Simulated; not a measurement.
ZnNi: course of a relaxation

All numbers below come from DFT PBE, scalar-relativistic, plane waves, PAW. Settings: 420 eV cutoff, 14×14×14 k-mesh, Gaussian smearing of 0.10 eV, collinear spin.

What was changed in NiHg: Hg → Zn on all its sites, cell and atoms relaxed.

The starting moments were lost, and the run ended without a moment.

Command:

```bash
dft run input.yaml --threads 1 --pin off --max-ram 1331MiB --backend cpu --events-out ev --progress --plain --runs-dir out
```

Input:

```yaml
crystal:
  lattice:
    - [2.8888524343, 0.0, 0.0]
    - [0.0, 2.8888524343, 0.0]
    - [0.0, 0.0, 2.9011664555]
  atoms:
    - { symbol: Ni, position: [0.5, 0.5, 0.5], spin: 0.12 }
    - { symbol: Zn, position: [0.0, 0.0, 0.0] }
basis:
  ecutwfc: 420
kpoints:
  mp_grid: { grid: [14, 14, 14] }
hamiltonian:
  xc: pbe
scf:
  occupations: { method: gaussian, width: 0.1 }
output:
  forces: true
  stress: true
  eigenvalues: true
  populations: true
  write_density: true
  write_potential: true
  elf: true
  volumetric_format: npy
magnetization:
  spin_polarized: true
relax:
  adjacent_minimum: "off"
  f_tol: 0.01
  max_steps: 60
  cell: { stress_tol: 0.1 }
```

F is the free energy. Steps run on the plane waves of an earlier cell, but the last one, and at times one on the way, on a freshly chosen basis, so a repeated geometry can differ a little in energy.

Steps:

```
step F − F(1) (eV) largest force component (eV/Å) V (Å³/atom) P (GPa)
   1         0.0000                           0.000       12.106    -0.29
   2        -0.0001                           0.000       12.092    -0.13
   3        -0.0003                           0.000       12.057     0.30
   4        -0.0009                           0.000       12.041     0.49
   5        -0.0035                           0.000       12.011     0.84
   6        -0.0151                           0.000       11.993     0.97
   7        -0.0252                           0.000       12.022     0.39
   8        -0.0252                           0.000       12.071    -0.26
   9        -0.0252                           0.000       12.051    -0.01
  10        -0.0279                           0.000       12.051     0.25
  11        -0.0287                           0.000       12.067     0.06
  12        -0.0289                           0.000       12.071     0.04
  13        -0.0290                           0.000       12.071     0.04
```

Relaxed structure:

```xyz
2
Lattice="2.7080 0.0000 0.0000 0.0000 2.7080 0.0000 0.0000 0.0000 3.2919" Properties=species:S:1:pos:R:3 pbc="T T T"
Ni    1.3540    1.3540    1.6460
Zn    0.0000    0.0000    0.0000
```

Symmetry: P4/mmm, No. 123, tetragonal system. The conventional cell has a = 2.708 Å, b = 2.708 Å, c = 3.292 Å, α = 90.00°, β = 90.00°, γ = 90.00°. Around Ni (site symmetry 4/mmm) lie 8 Zn at 2.53 Å and 4 Ni at 2.71 Å. Zn (site symmetry 4/mmm) is surrounded by 8 Ni at 2.53 Å and 4 Zn at 2.71 Å.

The run converged. The run took of the order of 5 core-minutes.